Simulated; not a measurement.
Runs of the program on Sn. The structure is tetragonal, space group I4/mmm (No. 139). Conventional cell: a = 4.058 Å, b = 4.058 Å, c = 3.322 Å, α = 90.00°, β = 90.00°, γ = 90.00°. Sn (site symmetry 4/mmm) has 10 Sn at 3.32 Å as nearest neighbours. This isn't the form of Sn at room conditions, which is tetragonal (white tin).

```csv
task,level,cell,smearing,gap on the mesh (eV),pressure (GPa),relaxed volume (Å³/atom)
single point,PBE,as given,gaussian 0.027 eV,none,0.8,-
relaxation of cell and atoms,RPBE+D3(BJ),relaxed,fermi-dirac 0.05 eV,none,0.0,20.68
relaxation of cell and atoms,revPBE+D4,relaxed,fermi-dirac 0.05 eV,none,0.0,(a)
relaxation of cell and atoms,RPBE+D4,relaxed,fermi-dirac 0.05 eV,none,0.0,26.28
single point,PBE,as given,gaussian 0.028 eV,none,0.8,-
```

Alike in all rows: potentials or basis built-in PAW; no spin polarisation; k mesh 10 × 10 × 10; cutoff (eV) 420.

Q: Estimate the missing entries.

A: (a) 26.38.

Caveats: the plane-wave basis is chosen anew once the cell has moved, so the energies of steps on either side of that aren't comparable (some runs); pairwise dispersion overbinds metals, which lowers pressure and volume (some runs); the PAW data sets come from PBE, with cores solved anew for the run's functional, which leaves a small shift of forces and pressure (some runs); the volume moved by over 15 % (some runs).

A k mesh can miss the band edges, and the runs leave out spin-orbit coupling on Sn.

A gap of «none» marks a metal or a gap under the smearing width.

Wall-clock times: PBE single point (2 runs), 1.5 to 1.7 s each; revPBE+D4 cell relaxation, 6.2 s; RPBE+D4 cell relaxation, 9.7 s; RPBE+D3(BJ) cell relaxation, 13 s. They ran on 2 threads of Arm Neoverse V1. Launch command: `dft run input.yaml --threads 2 --pin off --max-ram 5632MiB --backend cpu --events-out ev --progress --plain --runs-dir out`. Each time covers all that its run computed. The hosts were shared with other jobs. The program was a development build.
